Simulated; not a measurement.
## MgTe: two-dimensional strain map

The calculation used DFT LDA, scalar-relativistic, plane waves, PAW. Settings: plane waves to 420 eV, k-mesh 9×9×4 (Γ-centred), Gaussian smearing 0.05 eV. No spin polarisation. Energies are free energies at this smearing, counted from the undisturbed cell; pressure is positive in compression.

The undisturbed cell (relaxed at this level; this form isn't the usual structure):

```
Mg Te
1.0
     4.13656    0.00000    0.00000
    -2.06828    3.58236    0.00000
     0.00000    0.00000    6.74435
Mg Te
2 2
Direct
  0.00000 0.00000 0.50000
  0.00000 0.00000 0.00000
  0.33333 0.66667 0.25000
  0.66667 0.33333 0.75000
```

The cell is strained by p along both x and y and by q along z, fractional coordinates fixed. Points are written (p, q).

Energy above the undisturbed cell in meV/atom (a dash: not computed):

```csv
p \ q,-0.080,-0.040,0.000,0.040,0.080
-0.080,311.8,213.1,155.0,131.3,136.8
-0.040,?,67.8,35.0,?,53.5
0.000,–,–,0.0,–,–
```

**Question.** Fill in the withheld energies.

**Answer.** (-0.040, -0.080): 135.4; (-0.040, 0.040): 31.6.

Run times: 11 of the runs behind this (LDA single point; inputs of 4 atoms) took 4.4 to 5.4 s of wall time each (median 4.7 s), on one thread (processor not recorded). The program was a development build.
